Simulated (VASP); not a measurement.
**HCl: single point with PBE**

Crystal: HCl.

```
CELL_PARAMETERS angstrom
-0.06493 2.73460 2.75910
2.85409 -0.04900 2.74317
2.81062 2.67519 -0.00553
ATOMIC_POSITIONS crystal
H 0.96982 0.01864 0.00357
Cl 0.53018 0.48136 0.49643
```

The cell isn't the ideal one: all atoms moved at random, cell strained at random.

```json
{"Program": "VASP 6.6.1", "Task": "single point", "Functional": "PBE", "Potentials or basis": "VASP PAW PBE potentials, release 64 (H, Cl)", "Cutoff": "520 eV", "k mesh": "12 × 12 × 12", "Occupations": "gaussian, width 0.1 eV", "Spin": "no spin polarisation"}
```

| Item | Value |
| --- | --- |
| Pressure | -8.7 GPa |
| Largest force | 0.742 eV/Å |
| Band gap on the k mesh | none (metal or under the smearing width) |

Forces on the atoms (eV/Å):
```
H    0.332 -0.620 -0.235
Cl  -0.332  0.620  0.235
```

Stress tensor (GPa, compression positive):
```
 -6.84   0.18  -0.07
  0.18 -10.50   0.18
 -0.07   0.18  -8.84
```

Levels at points of the mesh, in eV from the Fermi level:
| k point | band 2 | band 3 | band 4 | band 5 | band 6 | band 7 |
| --- | --- | --- | --- | --- | --- | --- |
| (0.00, 0.00, 0.00) | -0.49 | -0.16 | -0.09 | 0.03 | 11.01 | 12.21 |
| (0.50, 0.00, 0.00) | -2.87 | -0.28 | -0.26 | 2.04 | 8.15 | 11.20 |
| (0.00, 0.50, 0.00) | -2.89 | -0.30 | -0.27 | 2.07 | 8.11 | 11.13 |
| (0.50, 0.50, 0.00) | -1.70 | -1.03 | -0.61 | 0.01 | 9.57 | 12.02 |
| (0.00, 0.00, 0.50) | -2.86 | -0.38 | -0.31 | 2.04 | 8.03 | 10.96 |
| (0.50, 0.00, 0.50) | -1.81 | -0.84 | -0.70 | -0.01 | 9.55 | 12.06 |
| (0.00, 0.50, 0.50) | -1.74 | -0.81 | -0.64 | 0.04 | 9.71 | 11.57 |
| (0.50, 0.50, 0.50) | -2.85 | -0.39 | -0.31 | 2.03 | 8.02 | 10.91 |

It took 3.3 min on 1 thread of Intel(R) Xeon(R) 6975P-C (Granite Rapids), with other jobs on the host, peak memory 0.46 GiB.
